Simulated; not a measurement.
## Na2Se: what symmetry allows forces and stress to be

```yaml
crystal:
  lattice:
    - [0.00000, 3.40450, 3.40450]
    - [3.40450, 0.00000, 3.40450]
    - [3.40450, 3.40450, 0.00000]
  atoms:
    - { symbol: Na, position: [0.25000, 0.25000, 0.25000] }
    - { symbol: Na, position: [0.75000, 0.75000, 0.75000] }
    - { symbol: Se, position: [0.03304, 0.96696, 0.03304] }
```

These are results of DFT PBE, scalar-relativistic, plane waves, PAW, not measurements.

Plane waves to 420 eV, a k mesh through Γ of 8×8×8 on the computed 3-atom cell and Gaussian smearing (0.02 eV); no spin polarisation.

This distorted cell has space group I4mm, with 8 operations.

Question: Without a calculation: in which directions can each atom feel a force?

Answer: A force must be left unchanged by every operation that keeps its atom in place, so it lies in the space that those operations leave fixed. Atoms that the group maps onto each other feel forces of one size.
| atom | site symmetry | operations at the site | equivalent to atom | allowed force (Cartesian) |
| --- | --- | --- | --- | --- |
| Na1 | 2mm. | 4 | 1 | along (0.00, 1.00, 0.00) |
| Na2 | 2mm. | 4 | 1 | along (0.00, 1.00, 0.00) |
| Se3 | 4mm | 8 | 3 | along (0.00, 1.00, 0.00) |

That leaves 2 independent force components of 9, tied by 1 condition that the forces sum to zero, so 1 remains. A relaxation in this cell that keeps the symmetry moves the atoms in these directions alone.

Question: And the stress tensor?

Answer: It must be invariant under the point group, which leaves 2 independent components: yz, xz, xy vanish; xx = zz.

Question: Do the computed values obey this?

Answer: Yes. Forces (eV/Å):
```
Na1  0.000  0.290  0.000
Na2  0.000  0.290  0.000
Se3  0.000 -0.581  0.000
```

Stress (GPa, compression positive, xx yy zz yz xz xy): 1.02 0.56 1.02 0.00 0.00 0.00. The program imposes the same operations on density, forces and stress, so this confirms the analysis and is no independent test of the calculation.

Time and hardware: the PBE single point behind this (3 atoms in its input) needed 3.9 s (wall time) on one thread (processor not recorded). The program was a development build.
